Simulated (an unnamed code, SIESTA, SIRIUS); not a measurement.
**Fitting the PBEsol energy curve of TiRh**

The structure is cubic, space group Pm-3m (No. 221). Conventional cell: a = 3.115 Å, b = 3.115 Å, c = 3.115 Å, α = 90.00°, β = 90.00°, γ = 90.00°. Rh (site symmetry m-3m) has 8 Ti at 2.70 Å as nearest neighbours. Ti (site symmetry m-3m) is surrounded by 8 Rh at 2.70 Å.

The cell comes from a database or a generator and needn't be the stable form of this composition.

The cell was scaled at fixed shape and fractions and run with SIESTA, files PseudoDojo sr-pbesol-0.4.1-standard, DZP (energy shift 0.003 Ry; two zetas on semicore shells); PBEsol, k mesh 9 × 9 × 9 on the cell of 2 atoms, fermi-dirac occupations of 0.05 eV, no spin polarisation, no spin-orbit coupling. Energies are those that the program minimises, any entropy of the smearing included. For a metal such a mesh isn't converged to the digits shown.

```tsv
V (Å³/atom)	energy over the lowest row (meV/atom)
14.2088	5.75
14.5111	0.00
14.8134	2.79
15.1157	13.11
15.4180	30.09
15.7203	?
16.0227	81.41
```

Problem. Fit the third-order Birch-Murnaghan form, give V0, B0 and B′, and predict the energy left open.

Solution. With y = (V0/V)^(2/3), E = E0 + (9 V0 B0/16) [(y - 1)³ B′ + (y - 1)² (6 - 4y)]. Least squares through the rows shown give V0 = 14.5584 Å³/atom, E0 = -0.08 meV, B0 = 212.4 GPa (1 eV/Å³ = 160.218 GPa) and B′ = 4.65, with a largest miss of 0.03 meV. At V = 15.7203 the form with these constants gives 53.11 meV; the run gave 53.17 meV an atom. Other set-ups at this level, from all their volumes (Å³/atom, GPa): unnamed code, all-electron LAPW, scalar-relativistic: V0 14.489, B0 207.5; SIRIUS, all-electron FP-LAPW, apw+lo standard: V0 14.481, B0 204.6; SIRIUS, PseudoDojo 0.4.1 PBEsol standard (scalar relativistic): V0 14.501, B0 207.6.

The fit places the minimum at 14.5584 Å³/atom, below the volume of the listed cell, and B0 of 212.4 GPa marks a stiff metal. That stiffness fits bonding between an early and a late transition metal: Ti and Rh d states hybridise, and the combined electron count fills mainly bonding states while leaving many antibonding ones empty. Compression raises the kinetic energy and Pauli repulsion faster than expansion weakens the d bonds, hence the asymmetric curve and positive B′.

The open point is reproduced closely, but it lies between fitted volumes, so it tests interpolation rather than extrapolation. B′ rests largely on the expanded side, as the data reach only slightly into compression. SIESTA gives both the largest volume and the highest bulk modulus of the set-ups, against the usual inverse relation; since SIRIUS with the same family of pseudopotentials stays nearer the all-electron results, the localised basis is probably a main contributor. Uniform scaling leaves open whether the cubic lattice resists tetragonal or other shear distortions.

Wall times with 2 atoms in the input: PBEsol equation of state in the unnamed code, 87 s on one thread of Arm Neoverse V1. The hosts were shared, so the times are rough. The unnamed code was a development build.
